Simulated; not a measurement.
Take a crystal in which Cl has been replaced by Br on all its sites, with the cell rescaled by a rough guess (in some cases also distorted within its space group) and nothing relaxed:

```
Li Br
1.0
     3.98648    0.00000    0.00000
    -1.99324    3.45239    0.00000
     0.00000    0.00000    6.85627
Li Br
2 2
Direct
  0.66667 0.33333 0.89175
  0.33333 0.66667 0.39175
  0.66667 0.33333 0.48325
  0.33333 0.66667 0.98325
```

All numbers below come from DFT PBE, scalar-relativistic, plane waves, PAW.

Cutoff 420 eV; k points 9×9×4 on the computed 4-atom cell (Γ-centred); Gaussian smearing, width 0.02 eV; no spin polarisation.

(1) What pressure does the cell carry?

(2) Is it a metal on this mesh?

(3) What is its energy against the elements in their standard states?

An odd mesh misses points on the zone edge, so a gap read on it can be too wide.

Answers

(1) The pressure is 2.9 GPa (positive in compression), so the cell would expand.

(2) No: the gap is 5.08 eV, the least direct gap 5.08 eV.

(3) -1.525 eV/atom at this unrelaxed geometry, with the elements in the same functional.

This wurtzite form isn't the usual stable structure of the compound.

Cost: 3 timed runs behind this needed 3.3 to 11 s of wall time each, on one thread (processor not recorded). For example: PBE single point, 6.6 s. The program was a development build.
